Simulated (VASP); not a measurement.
TePd, 4 atoms in the cell. The structure is hexagonal, space group P6_3/mmc (No. 194). The conventional cell has a = 4.152 Å, b = 4.152 Å, c = 5.672 Å, α = 90.00°, β = 90.00°, γ = 120.00°. Around Pd (site symmetry -3m) lie 6 Te at 2.79 Å and 2 Pd at 2.84 Å. Around Te (site symmetry -6m2) lie 6 Pd at 2.79 Å. 

- Program: VASP 6.6.1
- Task: core levels
- Functional: PBEsol
- Potentials or basis: VASP PAW PBE potentials, release 64 (Pd, Te)
- Cutoff: 520 eV
- k mesh: 8 × 8 × 6
- Occupations: methfessel-paxton, width 0.1 eV
- Spin: collinear spin, ferromagnetic start
- Starting moments: [2.0, 2.0, 0.0, 0.0] μB
- Further INCAR settings: ALGO = Normal; EDIFF = 1e-06; NELECT = 33.0

Potentials or basis: VASP PAW PBE potentials, release 64 (Pd, Te).

Launch:

```sh
$ cat potpaw_PBE.64/Pd/POTCAR potpaw_PBE.64/Pd/POTCAR potpaw_PBE.64/Te/POTCAR > POTCAR
$ mpirun -np 1 vasp_std > vasp.out
```

Hardware: 1 thread of Intel(R) Xeon(R) Platinum 8488C (Sapphire Rapids), on a shared host.

How long does it take, and how much memory?

It took 2.7 min on 1 thread of Intel(R) Xeon(R) Platinum 8488C (Sapphire Rapids), on a shared host, peak memory 0.34 GiB. Counts: scf iterations 15, k points 50.
